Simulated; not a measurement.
**VRu: pressure against volume**

VRu, Pm-3m, a = 2.996 Å. The structure is a COD entry; whether it is the stable form wasn't checked. The program: r2SCAN, PAW, 500 eV, Γ-centred 14×14×14 mesh on 2 atoms, Gaussian smearing 0.10 eV; collinear spin, largest moment 0.9 μB. Symmetry fixes shape and atoms, so the cell is only scaled; pressure is positive in compression.

```
V (Å³/atom) P (GPa)
     12.645        ?
     13.048     8.13
     13.452     0.00
     13.855    -6.84
     14.259   -12.62
```

Question: Take V0 = 13.452 Å³/atom, fit the third-order Birch–Murnaghan form to the other rows, and predict the missing pressure.

Answer: With the Eulerian strain f = ½[(V0/V)^(2/3) − 1] and y = P/[3f(1 + 2f)^(5/2)], the form is the line y = B0 + 1.5 B0 (B0′ − 4) f. Rows (f, y): 0.01027, 250.8; -0.00974, 245.9; -0.01905, 243.3. Means f = -0.006173, y = 246.67; Σ(Δf)² = 0.0004489, ΣΔfΔy = 0.1141; the slope is their ratio. y = 248.2 + 254.1 f GPa, so B0 = 248.2 GPa and B0′ = 4 + 2 × (254.1)/(3 × 248.2) = 4.68. At V = 12.645, f = 0.02105, y = 253.55 and P = 17.75 GPa. The run gave 17.87 GPa, so the fit is 0.12 GPa too low, a small miss on the scale of the series. The form still works here, 33 % of the fitted range beyond its end. Note that the largest moment runs from 0.80 to 1.07 μB along the series.

The largest moment runs from 0.80 to 1.07 μB along the series, so B0 and B0′ hold the change of the moment too.

The state reached may not be the lowest one.

Cost: 5 runs of about 4 core-minutes in all, on Arm Neoverse V1 (shared hosts).